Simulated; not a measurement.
## Relativity in LiBi

```yaml
crystal:
  lattice:
    - [3.32059, 0.00000, 0.00000]
    - [0.00000, 3.32059, 0.00000]
    - [0.00000, 0.00000, 4.31979]
  atoms:
    - { symbol: Li, position: [0.50000, 0.50000, 0.50000] }
    - { symbol: Bi, position: [0.00000, 0.00000, 0.00000] }
```

Atom numbers follow the list: Li1, Bi2.

Structure from Materials Project entry mp-22902 (possibly hypothetical), not relaxed further.

One fixed cell is solved with r²SCAN by all-electron LAPW under different relativistic treatments. Pressure is positive in compression.

No spin–orbit coupling, which matters for the heavy atoms here.

Sampling and basis: a Γ-centred 10×10×8 k mesh, Fermi–Dirac smearing of 0.03 eV, basis error target 0.5 meV/atom, no spin polarisation.

| setting | P (GPa) |
| --- | --- |
| scalar-relativistic | 0.22 |
| non-relativistic | ? |
| scalar-relativistic, point nuclei | 0.22 |

Task: Fill in "P (GPa)" for the row "non-relativistic".

Result: 2.30.

Time and hardware: 3 timed runs behind this (inputs of 2 atoms) took 16 to 36 s of wall time each, on one thread (processor not recorded). The program was a development build.
